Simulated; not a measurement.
# HfO2 (P4_2/mnm): further runs, part 2 of 2

The steps go on from the part before.

### 5 Band structure, RPBE

The input, input.yaml:

```yaml
crystal:
  lattice:
    - [4.81353299, 0.0, 0.0]
    - [0.0, 4.81353299, 0.0]
    - [0.0, 0.0, 3.20541541]
  atoms:
    - { symbol: Hf, position: [0.5, 0.5, 0.5] }
    - { symbol: Hf, position: [0.0, 0.0, 0.0] }
    - { symbol: O, position: [0.80504488, 0.19495512, 0.5] }
    - { symbol: O, position: [0.69495512, 0.69495512, 0.0] }
    - { symbol: O, position: [0.30504488, 0.30504488, 0.0] }
    - { symbol: O, position: [0.19495512, 0.80504488, 0.5] }
hamiltonian:
  xc: rpbe
  pseudopotentials: { kind: paw }
kpoints:
  mp_grid: { grid: [6, 6, 8] }
  band_path:
    path:
      - [[0.0, 0.0, 0.0], [0.0, 0.5, 0.0], [0.5, 0.5, 0.0], [0.0, 0.0, 0.0], [0.0, 0.0, 0.5], [0.0, 0.5, 0.5], [0.5, 0.5, 0.5], [0.0, 0.0, 0.5]]
      - [[0.0, 0.5, 0.0], [0.0, 0.5, 0.5]]
      - [[0.5, 0.5, 0.0], [0.5, 0.5, 0.5]]
    npoints: 14
scf:
  occupations: { method: fermi_dirac, width: 0.05 }
  n_extra_bands: 15
output:
  forces: true
  stress: true
  eigenvalues: true
  fatbands: false
```

Potentials or basis: built-in PAW.

Started as:

```sh
$ dft run input.yaml --threads 2 --pin off --max-ram 5632MiB --backend cpu --events-out ev --progress --plain --runs-dir out
```

Output:

```text
Warning: RAYON_NUM_THREADS=2 ignored (pool sized by the plan → 2); use --threads N
scf.n_extra_bands = 15 over 38 filled bands (N_el = 76.0): the run solves 53 bands
Engine: dft, aarch64-unknown-linux-gnu
Pseudopotentials: kind: paw
Pseudopotential: Hf, paw, valence charge 26, recommended cutoff 420 eV (normal), Hf.paw
Pseudopotential: O, paw, valence charge 6, recommended cutoff 420 eV (normal), O.paw
Functional definition: RPBE
  parameter kappa = 0.804
  parameter beta = 0.06672455060314922
[... 56 lines left out ...]
  atom   4  O      0.07688087     0.07688087     0.00000000
  atom   5  O     -0.07688087    -0.07688087     0.00000000
  atom   6  O      0.07688087    -0.07688087     0.00000000
  max |Σ_I F_I| component: 2.78e-17 eV/Å
--- Stress (GPa, compression-positive) ---
       12.481322       0.000000       0.000000
        0.000000      12.481322       0.000000
        0.000000       0.000000      14.224252
  P = ⅓ Tr σ = 13.0623 GPa (130.623 kbar)
--- Band table (eV; the first three rows and the last of 50) ---
  k-point 0: bands = ["-47.5368", "-47.5266", "-16.5264", "-16.5264", "-16.2218", "-16.2218", "-16.0947", "-16.0322", "-4.9365", "-4.1731", "-3.0481", "-3.0481", "2.6160", "2.6160", "2.6241", "2.6593", "2.6593", "2.6600", "2.6649", "2.6649", "2.6889", "2.6958", "2.7143", "2.7184", "2.8053", "2.8053", "7.3358", "7.8003", "8.5295", "9.2777", "9.2777", "11.0410", "11.0410", "11.2667", "12.1808", "12.4365", "12.4365", "12.8141", "16.9573", "17.1381", "18.2052", "18.5563", "18.5563", "19.3251", "20.8696", "21.3199", "23.4874", "23.4874", "24.1835", "24.1835", "25.6162", "27.6566", "28.5578"]
  k-point 1: bands = ["-47.5333", "-47.5239", "-16.4994", "-16.4994", "-16.2199", "-16.2199", "-16.1909", "-16.1355", "-4.7513", "-4.0386", "-3.1555", "-3.1555", "2.6207", "2.6207", "2.6299", "2.6605", "2.6614", "2.6614", "2.6658", "2.6658", "2.6861", "2.6917", "2.7084", "2.7119", "2.7907", "2.7907", "7.5947", "7.9951", "8.6912", "9.2687", "9.2687", "10.8247", "11.2193", "11.2193", "11.6433", "12.2439", "12.2439", "12.7128", "17.2692", "17.6040", "18.0933", "18.5095", "18.5095", "19.7089", "20.6499", "21.6089", "23.4602", "23.4602", "24.7430", "24.7430", "25.5059", "27.7487", "28.5753"]
  k-point 2: bands = ["-47.5247", "-47.5174", "-16.4296", "-16.4296", "-16.4136", "-16.3752", "-16.2192", "-16.2192", "-4.2958", "-3.7354", "-3.4103", "-3.4103", "2.6337", "2.6337", "2.6494", "2.6573", "2.6634", "2.6634", "2.6709", "2.6709", "2.6792", "2.6823", "2.6865", "2.7155", "2.7575", "2.7575", "8.2718", "8.4621", "9.1607", "9.3399", "9.3399", "9.9232", "10.6258", "11.5013", "11.5013", "11.7932", "11.7932", "12.3489", "17.8882", "17.9461", "18.4633", "18.5996", "18.5996", "20.0672", "20.7243", "22.2928", "23.3096", "23.3096", "25.1292", "26.1372", "26.1372", "27.9847", "27.9997"]
  k-point 49: bands = ["-47.5104", "-47.5104", "-16.6996", "-16.6996", "-16.2901", "-16.2901", "-16.2645", "-16.2645", "-3.8163", "-3.8163", "-3.4138", "-3.4138", "2.6544", "2.6544", "2.6639", "2.6639", "2.6652", "2.6652", "2.6717", "2.6717", "2.6720", "2.6720", "2.7101", "2.7101", "2.7209", "2.7209", "8.7812", "8.7812", "8.8614", "8.8614", "9.7533", "9.7533", "10.8479", "10.8479", "11.7556", "11.7556", "12.3563", "12.3563", "18.1105", "18.1105", "18.8232", "18.8232", "19.4166", "19.4166", "22.3707", "22.3707", "23.3102", "23.3102", "24.4288", "24.4288", "26.2298", "26.2298", "26.3652"]
```

It took 10 s on 2 threads of Arm Neoverse V2, shared host; peak memory 0.48 GiB.

Results:

- Free energy: -33754.7852 eV
- Pressure: 13.1 GPa
- Largest force: 0.109 eV/Å
- Band gap on the k mesh: 4.14 eV, direct
- Band gap along the path: 4.14 eV, direct

Forces on the atoms (eV/Å):
```
Hf   0.000  0.000  0.000
Hf   0.000  0.000  0.000
O   -0.077  0.077  0.000
O    0.077  0.077  0.000
O   -0.077 -0.077  0.000
O    0.077 -0.077  0.000
```

Stress tensor (GPa, compression positive):
```
12.48  0.00  0.00
 0.00 12.48  0.00
 0.00  0.00 14.22
```

Levels at the corners of the path, in eV from the valence-band top:
```
point  band 35  band 36  band 37  band 38  band 39  band 40  band 41  band 42
    Γ    -0.63    -0.38    -0.38     0.00     4.14     4.32     5.39     5.74
    X    -1.37    -1.37    -0.63    -0.63     4.81     4.81     6.37     6.37
    M    -1.05    -1.05    -0.71    -0.71     4.37     4.37     5.81     5.81
    Γ    -0.63    -0.38    -0.38     0.00     4.14     4.32     5.39     5.74
    Z    -1.99    -1.99    -0.94    -0.94     5.76     5.76     6.23     6.23
    R    -1.67    -1.67    -0.85    -0.85     4.35     4.35     6.49     6.49
    A    -1.06    -1.06    -0.46    -0.46     5.30     5.30     6.01     6.01
    Z    -1.99    -1.99    -0.94    -0.94     5.76     5.76     6.23     6.23
    X    -1.37    -1.37    -0.63    -0.63     4.81     4.81     6.37     6.37
    R    -1.67    -1.67    -0.85    -0.85     4.35     4.35     6.49     6.49
    M    -1.05    -1.05    -0.71    -0.71     4.37     4.37     5.81     5.81
    A    -1.06    -1.06    -0.46    -0.46     5.30     5.30     6.01     6.01
```

Caveat: the pressure holds a Pulay correction of +0.6 GPa for the finite cutoff; spin-orbit coupling is left out, which moves the levels of the heavy elements; the PAW data sets come from PBE, with cores solved anew for the run's functional, which leaves a small shift of forces and pressure.

### 6 Overview

```csv
level,spin,k mesh,gap on the mesh (eV),pressure (GPa),largest force (eV/Å)
PBE,"SOC, no magnetisation",5 × 5 × 6,4.03,8.2,0.08
LDA,off,6 × 6 × 8,3.82,-3.9,0.04
PBEsol,"SOC, no magnetisation",5 × 5 × 6,3.92,1.5,0.01
RPBE,off,6 × 6 × 8,4.14,13.1,0.11
```

Alike in all rows: task band structure; potentials or basis built-in PAW; cell as given; cutoff (eV) 420; smearing fermi-dirac 0.05 eV.

The pressure there spans -3.9 GPa (LDA) to 13.1 GPa (RPBE); a positive pressure means that this level wants a larger cell, a negative one a smaller.

Caveats: the PAW data sets come from PBE, with cores solved anew for the run's functional, which leaves a small shift of forces and pressure (some runs); spin-orbit coupling is left out, which moves the levels of the heavy elements (some runs).

Total energies depend on the potentials used, so only differences within one code and one set of settings carry meaning.
